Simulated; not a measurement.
## ¹³⁵Ba nuclear quadrupole resonance in Ba2MgGe2O7

Cell: a Materials Project structure (computed, not necessarily an observed phase), atoms as given.

Space group P-42_1m (No. 113); a = 8.4078, c = 5.5838 Å.

| site | Wyckoff | site symmetry | x | y | z |
| --- | --- | --- | --- | --- | --- |
| Ba | 4e | ..m | 0.3353 | 0.8353 | 0.5086 |
| Mg | 2a | -4.. | 0.5000 | 0.5000 | 0.0000 |
| Ge | 4e | ..m | 0.1410 | 0.6410 | 0.9581 |
| O11 | 2c | 2.mm | 0.5000 | 0.0000 | 0.1600 |
| O13 | 4e | ..m | 0.1385 | 0.6385 | 0.2682 |
| O17 | 8f | 1 | 0.3170 | 0.5788 | 0.8149 |

One atom of each set is listed.

Level of theory: DFT, PBE, plane waves and PAW, scalar-relativistic, 420 eV cutoff, Γ-centred 3×3×4 k-points, Fermi–Dirac smearing 0.02 eV.

¹³⁵Ba: I = 3/2, Q = 153.0 mb (year-2017 value). Static lattice, zero field.

**Question.** At which frequencies do the ¹³⁵Ba NQR lines lie?

**Answer.** For I = 3/2 there is one line, ν = (|C_Q|/2)(1 + η²/3)^½.

```
site  atoms  V_zz (10²¹ V/m²)  C_Q (MHz)     η  line frequencies (MHz)
  Ba      4             -8.07      -29.9  0.64                    15.9
```

**Question.** And for ¹³⁷Ba (I = 3/2, Q = 236.0 mb) on Ba?

**Answer.** C_Q scales with Q to -46.1 MHz, with lines at 24.6 MHz.

The largest force is 0.5 eV/Å, so the atoms aren't at the calculated equilibrium and relaxing them would move these values. Without spin–orbit coupling (the program notes it for Ba) the gradients can shift by some per cent, and by up to a factor of two, as the program warns.

Time and hardware: the run behind this (24 atoms in its input) took 70 s of wall time on one thread of AMD EPYC 7R43 (Zen 3). The command was `dft run input.yaml --threads 1 --pin off --max-ram 2560MiB --backend cpu --events-out ev --progress --plain --runs-dir out`. The host was shared, and the program was a development build.
